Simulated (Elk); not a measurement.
## Doping LaBi through the nuclear charge of Bi

The nuclei carry fractional charges, and the cell as many electrons: an alchemical model of alloying.

The cell is held:

```
cell (Å)
  0.0000 3.2825 3.2825
  3.2825 0.0000 3.2825
  3.2825 3.2825 0.0000
atom  nuclear charge  fractional position
  1  57.00  0.0000 0.0000 0.0000
  2  83.00  0.5000 0.5000 0.5000
```

The cell is entry 9008657 of the Crystallography Open Database, unrelaxed; the entry departs somewhat from later or room-temperature determinations.

All numbers are PBEsol results (scalar-relativistic) from Elk 11.2.3 (with local patches), with a Γ-centred 8×8×8 k mesh, Fermi–Dirac smearing of 0.054 eV, R·Kmax = 7.5, lmax = 8, sphere radii La 2.94, Bi 2.94 bohr, no spin polarisation. Methods: all-electron APW+lo with Dirac cores.

Spin–orbit coupling is left out of the bands (the Dirac cores keep it), which matters for the heavy atoms. Elk's basis wasn't converged run by run.

Atom 2 changes charge, and the electrons follow. A fractional atom takes the basis of the next heavier element. The La 4d5/2 level counts as depth below the Fermi level (valence top where gapped). N(EF) comes from the interpolated density of states, gaps from the mesh and a band path.

| charges | gap (eV) | N(EF), interpolated DOS (states/eV/atom) | sphere electrons − Z, atom 2 | interstitial electrons | La 4d5/2 (eV) |
| --- | --- | --- | --- | --- | --- |
| 82.70 (Pb–Bi) | 0.00 | 0.47 | -1.095 | 3.288 | 95.59 |
| 82.85 (Pb–Bi) | 0.00 | 0.27 | -1.097 | 3.294 | 95.63 |
| 83.00 (Bi) | 0.00 | 0.11 | -1.098 | 3.298 | ? |
| host + -0.15 e on a uniform background | 0.00 | 0.27 | ? | 3.228 | 95.57 |

Q: Give the missing entry: row "83.00 (Bi)", column "La 4d5/2 (eV)".

A: 95.75.

Q: What belongs in the row "host + -0.15 e on a uniform background", column "sphere electrons − Z, atom 2"?

A: -1.142.

Q: Test the rigid-band picture on the row 82.85 (Pb–Bi).

A: It removes 0.15 electrons a cell. With a mean N(EF) of 0.38 states/eV a cell, rigid bands would move the Fermi level by -0.40 eV. The La 4d5/2 level deepens by -0.12 eV. The two needn't agree, since the added charge also shifts the potential at the watched atom.

Time and hardware: 4 timed runs behind this (inputs of 2 atoms) took 24 to 25 s of wall time each, on one thread of AMD EPYC 7R13 (Zen 3). Launch command: `OMP_NUM_THREADS=1 elk`. The machines were shared with other jobs, which can slow a run.
